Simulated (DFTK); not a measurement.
## HfTe2 in DFTK: convergence with smearing width

Crystal: HfTe2.

```xyz
3
Lattice="3.9924 0.0000 0.0000 -1.9962 3.4575 0.0000 0.0000 0.0000 7.0324" Properties=species:S:1:pos:R:3 pbc="T T T"
Hf    0.0000    0.0000    0.0000
Te    1.9962    1.1525    5.2933
Te    0.0000    2.3050    1.7391
```

The cell is a database's computed one.

* Program: DFTK 0.8.2
* Task: convergence study
* Functional: LDA
* Potentials or basis: cp2k.nc.sr.lda.v0_1.semicore.gth (LDA, GTH)
* Cutoff: 925 eV
* k mesh: 4 × 4 × 2
* Occupations: gaussian, width 0.5 eV
* Spin: collinear spin, random start
* Starting moments: [-0.57, 0.0, 0.0] μB

These are the settings of the first run; the series varies smearing width, with any setting tied to it.

Hardware: 1 thread of Intel(R) Xeon(R) Platinum 8488C (Sapphire Rapids), on a shared host.

```tsv
smearing width	energy less the tightest run, at zero smearing (meV/atom)	largest force (eV/Å)	absolute moment (μB)	SCF cycles
0.5 eV	-2.82	0.201	0.00	14
0.3 eV	-1.24	0.189	0.00	14
0.2 eV	-0.85	0.177	0.00	14
0.1 eV	-0.59	0.164	0.00	14
0.05 eV	-0.24	0.160	0.00	14
0.025 eV	0.00	0.157	0.00	16
0.01 eV	0.00	0.150	0.07	18
```

Against the tightest run, the energy stays within 1 meV/atom from 0.2 eV on. Not settled before the last step: the largest force (to 0.005 eV/Å), the absolute moment (to 0.02 μB). Narrower smearing needs a denser k mesh, so at a fixed mesh the narrowest width isn't the most accurate. The tightest run that finished is the yardstick and may itself not be fully converged.

Caveat, for the tightest run too: the k mesh is coarse (spacing up to 0.45 Å⁻¹), so the values aren't converged; the cutoff is short for these potentials, so energies and forces aren't converged, fitted volumes are rough and the log's stress (off by 3 to 10 GPa or more in trials) isn't used. Spin-orbit coupling is left out, which matters for the levels of Hf, Te.

Time and hardware: 7 timed runs behind this needed 73 to 94 s of wall time each (median 76 s), on one thread of Intel Xeon Platinum 8488C (Sapphire Rapids). Launch command: `julia --threads=1 run.jl`. The machines were shared with other jobs, which can slow a run.
